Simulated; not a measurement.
Structures of B$_{2}$Ru: which is lowest?

Plane-wave DFT with scalar-relativistic PAW potentials, cutoff 500 eV, Γ-centred meshes chosen by cell and gap, Gaussian smearing with energies taken to zero width. Every cell was relaxed (cell and atoms) in a run of its own, within the symmetry of its start. Functional: r2SCAN.

Relaxed structures (starts from databases or built by putting these elements on another compound's sites):
A. Fddd, 6 atoms in the computed cell, a = 3.975 Å, b = 6.575 Å, c = 8.195 Å; sites (symmetry × multiplicity) B ..2 × 16, Ru 222 × 8; start: built
B. I4/mmm, 3 atoms in the computed cell, a = 2.738 Å, c = 6.820 Å; sites (symmetry × multiplicity) B 4mm × 4, Ru 4/mmm × 2; start: built

Rank them by energy. Could pressure change the order?

```csv
structure,group,E − E(lowest) (meV/atom),V (Å³/atom),gap on mesh (eV)
A,Fddd,0.0,8.92,0.00
B,I4/mmm,265,8.52,0.00
```

A is lowest, 265 meV/atom under B. B is denser by 0.40 Å³/atom, so pressure favours it: ΔE/ΔV, with ΔE in eV and 1 eV/Å³ = 160.2 GPa, gives about 106 GPa for equal enthalpy if both cells were rigid; at such pressures compression changes ΔV much, so this is a scale only. Other structures may lie lower than all of these, and vibrations aren't counted.

Timing: of two timed runs behind this (r2SCAN cell relaxation; inputs of 3 to 6 atoms), the shorter took 2.4 min of wall time and the longer 2.5 min, on one thread of Intel Xeon Platinum 8488C (Sapphire Rapids) or virtual AMD Turin (Zen 5). The hosts were shared, and the program was a development build.
